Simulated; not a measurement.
# Cd and its substituted relatives

These are results of an electronic-structure code, DFT r2SCAN, scalar-relativistic, plane waves, PAW, not measurements. Settings: 500 eV cutoff, 18×18×8 k-mesh, Gaussian smearing of 0.10 eV, no spin polarisation.

The relaxed crystal:

```cif
data_structure
_symmetry_space_group_name_H-M 'P 1'
_symmetry_Int_Tables_number 1
_cell_length_a 2.9618
_cell_length_b 2.9618
_cell_length_c 5.7970
_cell_angle_alpha 90.000
_cell_angle_beta 90.000
_cell_angle_gamma 120.000
_cell_volume 44.04
loop_
_atom_site_label
_atom_site_type_symbol
_atom_site_fract_x
_atom_site_fract_y
_atom_site_fract_z
_atom_site_occupancy
Cd1 Cd 0.33333 0.66667 0.25000 1
Cd2 Cd 0.66667 0.33333 0.75000 1
```

Each substitution replaces an element on all its sites; cell and atoms are then relaxed within the symmetry of the start. The crystals needn't be the stable forms of their compositions. Lengths are those of the primitive cell. Mesh and smearing follow each crystal's size and gap, and collinear spin was kept, from parallel moments, in Co, Fe alone; the others ran without spin polarisation.

With moments and this functional the run may sit in a state above the lowest one. Spin-orbit coupling is left out, which matters for the bands and energies of heavy elements.

Alkali and heavier alkaline-earth metals are so soft that the uneven stress left by the relaxation (up to 0.04 GPa here) can hold the cell's axes a few per cent from the minimum, so a small departure from a more symmetric cell means little.

Task: Give the relaxed structure after Cd→Ag.

Result:
```cif
data_structure
_symmetry_space_group_name_H-M 'P 1'
_symmetry_Int_Tables_number 1
_cell_length_a 2.9039
_cell_length_b 2.9039
_cell_length_c 4.7472
_cell_angle_alpha 90.000
_cell_angle_beta 90.000
_cell_angle_gamma 120.000
_cell_volume 34.67
loop_
_atom_site_label
_atom_site_type_symbol
_atom_site_fract_x
_atom_site_fract_y
_atom_site_fract_z
_atom_site_occupancy
Ag1 Ag 0.33333 0.66667 0.25000 1
Ag2 Ag 0.66667 0.33333 0.75000 1
```
It takes space group P6_3/mmc (No. 194, hexagonal). Conventional cell: a = 2.904 Å, b = 2.904 Å, c = 4.747 Å, α = 90.00°, β = 90.00°, γ = 120.00°. Around Ag (site symmetry -6m2) lie 12 Ag at 2.90 to 2.91 Å.

Task: Give the relaxed structure after Cd→Fe.

Result:
```cif
data_structure
_symmetry_space_group_name_H-M 'P 1'
_symmetry_Int_Tables_number 1
_cell_length_a 2.5409
_cell_length_b 2.5409
_cell_length_c 4.3841
_cell_angle_alpha 90.000
_cell_angle_beta 90.000
_cell_angle_gamma 120.000
_cell_volume 24.51
loop_
_atom_site_label
_atom_site_type_symbol
_atom_site_fract_x
_atom_site_fract_y
_atom_site_fract_z
_atom_site_occupancy
Fe1 Fe 0.33333 0.66667 0.25000 1
Fe2 Fe 0.66667 0.33333 0.75000 1
```
Symmetry: P6_3/mmc, No. 194, hexagonal system. The conventional cell has a = 2.541 Å, b = 2.541 Å, c = 4.384 Å, α = 90.00°, β = 90.00°, γ = 120.00°. Fe (site symmetry -6m2) has 12 Fe at 2.54 to 2.64 Å as nearest neighbours.

Run times: 7 of the runs behind this (r2SCAN cell relaxation; inputs of 2 atoms) took 12 s to 1.9 min of wall time each (median 43 s), on one thread of AMD EPYC 9R45 (Zen 5) or Arm Neoverse V2. Launch command: `dft run input.yaml --threads 1 --pin off --max-ram 2560MiB --backend cpu --events-out ev --progress --plain --runs-dir out`. The hosts were shared with other jobs. The program was a development build.
